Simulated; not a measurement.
**Cl: frozen-core PAW against all-electron methods**

```xyz
4
Lattice="3.2642 -2.0575 0.0000 3.2642 2.0575 0.0000 0.0000 0.0000 8.4024" Properties=species:S:1:pos:R:3 pbc="T T T"
Cl    3.2642   -1.5862    5.0814
Cl    3.2642    1.5862    3.3210
Cl    3.2642   -0.4713    0.8802
Cl    3.2642    0.4713    7.5222
```

Atom numbers follow the list: Cl1, Cl2, Cl3, Cl4.

Structure from Materials Project entry mp-22848 (possibly hypothetical), not relaxed further.

Methods: DFT, r2SCAN, PAW with the program's default frozen-core files, scalar-relativistic; DFT, r2SCAN, all-electron PAW with datasets made for the crystal, scalar-relativistic; DFT, r2SCAN, all-electron LAPW, scalar-relativistic.

For PAW: a Γ-centred 7×7×3 k mesh, Fermi–Dirac smearing of 0.03 eV, cutoff 500 eV, no spin polarisation; the PAW files were made with PBE, and the program remakes their frozen cores for this functional. The crystal-made all-electron datasets (AE datasets) take a cutoff of 360 eV at this cell. LAPW targets a basis error of 1 meV/atom. The runs share mesh, smearing and spin set-up. Plane-wave (PAW) pressures include the program's estimate of the Pulay term.

Stress and pressure are positive in compression.

Levels count from the top of the valence band.

```csv
quantity,PAW,AE datasets,LAPW
pressure (GPa),0.34,0.34,0.34
stress xx (GPa),0.01,0.01,0.01
stress yy (GPa),0.22,0.23,0.23
stress zz (GPa),0.78,0.80,0.80
"force on Cl1, z (eV/Å)",0.194,0.196,0.196
band gap (eV),2.638,2.650,2.649
highest filled level at T (eV),-0.787,-0.786,-0.786
lowest empty level at T (eV),3.082,3.091,3.090
highest filled level at F0 (eV),-0.243,-0.243,-0.243
lowest empty level at F0 (eV),3.051,3.060,3.060
highest filled level at Y (eV),-0.266,-0.265,-0.266
lowest empty level at Y (eV),2.763,2.773,2.773
```

PAW's pressure differs from the LAPW value by about 0.01 GPa or less. Datasets made for the crystal and LAPW share parts of one code, so their agreement isn't an independent check.

Run times: 3 timed runs behind this (inputs of 4 atoms) took 46 to 65 s of wall time each, on one thread (processor not recorded). The program was a development build.
